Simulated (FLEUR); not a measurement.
Here is a FLEUR MaX-R8.1 (later development tree) calculation.

Contents of inp.xml:

```xml
<?xml version="1.0" encoding="UTF-8" standalone="no"?>
<fleurInput fleurInputVersion="0.39">
   <comment>
      CdI2                                                                                                
   </comment>
   <calculationSetup>
      <cutoffs Kmax="4.1" Gmax="12.7" GmaxXC="12.7" numbands="0"/>
      <scfLoop itmax="60" minDistance="0.00001" maxIterBroyd="15" imix="Anderson" alpha="0.05" precondParam="0.0" spinf="2.0" sdNocoIR="T"/>
      <coreElectrons ctail="T" frcor="F" kcrel="0" coretail_lmax="0"/>
      <xcFunctional name="PBEs" relativisticCorrections="F"/>
      <magnetism jspins="1"/>
      <soc l_soc="F" theta="0.0" phi="0.0" spav="F"/>
      <expertModes spex="0" secvar="F"/>
      <geometryOptimization l_f="F" forcealpha="1.0" forcemix="BFGS" epsdisp="0.00001" epsforce="0.00001"/>
      <ldaU l_linMix="F" mixParam="0.05" spinf="1.0"/>
   </calculationSetup>
   <cell>
      <bzIntegration valenceElectrons="66.0" mode="hist" fermiSmearingEnergy="0.00183747">
         <kPointListSelection listName="default-1"/>
         <!-- k-points included here -->
         <xi:include xmlns:xi="http://www.w3.org/2001/XInclude" href="kpts.xml"> </xi:include>
      </bzIntegration>
      <!-- symmetry operations included here -->
      <xi:include xmlns:xi="http://www.w3.org/2001/XInclude" href="sym.xml"> </xi:include>
      <bulkLattice scale="1.0">
         <bravaisMatrix>
            <row-1>    8.0199976728023987     0.0000000000000000     0.0000000000000000</row-1>
            <row-2>   -4.0099988364011994     6.9455217230123578     0.0000000000000000</row-2>
            <row-3>    0.0000000000000000     0.0000000000000000    12.9616314886313990</row-3>
         </bravaisMatrix>
      </bulkLattice>
   </cell>
   <atomSpecies>
      <species name="Iodine (I)" element="I" atomicNumber="53">
         <mtSphere radius="2.4" gridPoints="819" logIncrement="0.016"/>
         <atomicCutoffs lmax="10" lnonsphr="10"/>
         <electronConfig flipSpins="F">
            <coreConfig>(1s1/2) (2s1/2) (2p1/2) (2p3/2) (3s1/2) (3p1/2) (3p3/2) (4s1/2) (3d3/2) (3d5/2)</coreConfig>
            <valenceConfig>(4p1/2) (4p3/2) (5s1/2) (4d3/2) (4d5/2) (5p1/2) (5p3/2)</valenceConfig>
            <stateOccupation state="(5p1/2)" spinUp="0.833333" spinDown="0.833333"/>
            <stateOccupation state="(5p3/2)" spinUp="1.666667" spinDown="1.666667"/>
         </electronConfig>
         <energyParameters s="5" p="5" d="5" f="4"/>
         <lo type="SCLO" l="1" n="4" eDeriv="0"/>
         <lo type="SCLO" l="1" n="4" eDeriv="1"/>
         <lo type="SCLO" l="2" n="4" eDeriv="0"/>
         <lo type="SCLO" l="2" n="4" eDeriv="1"/>
         <lo type="SCLO" l="0" n="5" eDeriv="2"/>
         <lo type="SCLO" l="3" n="4" eDeriv="2"/>
      </species>
      <species name="Cadmium (Cd)" element="Cd" atomicNumber="48">
         <mtSphere radius="2.66" gridPoints="879" logIncrement="0.015"/>
         <atomicCutoffs lmax="10" lnonsphr="10"/>
         <electronConfig flipSpins="F">
            <coreConfig>(1s1/2) (2s1/2) (2p1/2) (2p3/2) (3s1/2) (3p1/2) (3p3/2) (3d3/2) (3d5/2)</coreConfig>
            <valenceConfig>(4s1/2) (4p1/2) (4p3/2) (5s1/2) (4d3/2) (4d5/2)</valenceConfig>
         </electronConfig>
         <energyParameters s="5" p="5" d="4" f="4"/>
         <lo type="SCLO" l="0" n="4" eDeriv="0"/>
         <lo type="SCLO" l="1" n="4" eDeriv="0"/>
         <lo type="SCLO" l="1" n="4" eDeriv="1"/>
         <lo type="SCLO" l="2" n="4" eDeriv="2"/>
         <lo type="SCLO" l="3" n="4" eDeriv="2"/>
      </species>
   </atomSpecies>
   <atomGroups>
      <atomGroup species="Iodine (I)">
         <relPos label="                   1">-1.000/3.000 1.000/3.000 -.2492000000</relPos>
         <relPos label="                   2">1.000/3.000 -1.000/3.000 .2492000000</relPos>
         <force calculate="T" relaxXYZ="TTT"/>
      </atomGroup>
      <atomGroup species="Cadmium (Cd)">
         <relPos label="                   3">.0000000000 .0000000000 .0000000000</relPos>
         <force calculate="T" relaxXYZ="TTT"/>
      </atomGroup>
   </atomGroups>
   <output dos="F" band="F" slice="F">
      <checks vchk="F" cdinf="F"/>
      <bandDOS minEnergy="-.5*Htr" maxEnergy="0.5*Htr" sigma="0.015" storeEVData="T"/>
      <vacuumDOS vacdos="F" integ="F" star="F" nstars="0" locx1="0.0" locy1="0.0" locx2="0.0" locy2="0.0" nstm="0" tworkf="0.0"/>
      <unfoldingBand unfoldBand="F" supercellX="1" supercellY="1" supercellZ="1"/>
      <plotting iplot="0" polar="F">
         <plot TwoD="T" vec1="  1.0  0.0  0.0" vec2="  0.0  1.0  0.0" vec3="  0.0  0.0  1.0" zero="  0.0  0.0  0.0" file="plot"/>
      </plotting>
      <chargeDensitySlicing numkpt="0" minEigenval="0.0" maxEigenval="0.0" nnne="0" pallst="F"/>
      <specialOutput eonly="F"/>
      <moessbauerParams electricFieldGradient="T" isomerShift="T" coreHyperfine="T" valenceHyperfine="T"/>
      <magneticCircularDichroism mcd="F" energyLo="-10.0" energyUp="0.0"/>
   </output>
  <!-- We include the file relax.xml here to enable relaxations (see documentation) -->
  <xi:include xmlns:xi="http://www.w3.org/2001/XInclude" href="relax.xml"> <xi:fallback/> </xi:include>
</fleurInput>
```

The input crystal.txt:

```
CdI2
&input cartesian=F /
4.2440000000  0.0000000000  0.0000000000
-2.1220000000  3.6754118137  0.0000000000
0.0000000000  0.0000000000  6.8590000000
1.8897261246
1.0 1.0 1.0

3
53 0.6666666667  0.3333333333  0.7508000000
53 0.3333333333  0.6666666667  0.2492000000
48 0.0000000000  0.0000000000  0.0000000000

&kpt div1=7 div2=7 div3=4 gamma=T /
```

Potentials or basis: all-electron, FLAPW.

Command:

```bash
$ inpgen -f crystal.txt -profile fastHighL
$ # inp.xml edited to the form shown
$ mpirun -n 4 fleur_MPI -pe_per_kpt 1
```

**Question.** What does it give for the band gap on the k mesh?

**Answer.** 2.34 eV, indirect (least direct gap 2.51 eV).

Core levels (eV from the Fermi level):
| atom | levels |
| --- | --- |
| 1 I | 1s1/2 -32939.0, 2s1/2 -5082.6, 2p1/2 -4769.0, 2p3/2 -4470.4, 3s1/2 -1020.6, 3p1/2 -890.9, 3p3/2 -834.8, 4s1/2 -173.8, 3d3/2 -606.1, 3d5/2 -594.3 |
| 2 I | 1s1/2 -32939.0, 2s1/2 -5082.6, 2p1/2 -4769.0, 2p3/2 -4470.4, 3s1/2 -1020.6, 3p1/2 -890.9, 3p3/2 -834.8, 4s1/2 -173.8, 3d3/2 -606.1, 3d5/2 -594.3 |
| 3 Cd | 1s1/2 -26491.1, 2s1/2 -3928.4, 2p1/2 -3657.4, 2p3/2 -3465.1, 3s1/2 -728.4, 3p1/2 -619.8, 3p3/2 -585.4, 3d3/2 -393.0, 3d5/2 -386.1 |

Caveat: spin-orbit coupling is left out, which moves the levels of the heavy elements; an odd mesh through Γ misses points on the zone boundary, where band edges often lie.

The PBEsol single point behind this (3 atoms in its input) took 42 s of wall time on 4 MPI ranks of Arm Neoverse V2. The command was `inpgen -f crystal.txt -profile fastHighL; mpirun -n 4 fleur_MPI -pe_per_kpt 1`. The host was shared with other jobs, which can slow a run.
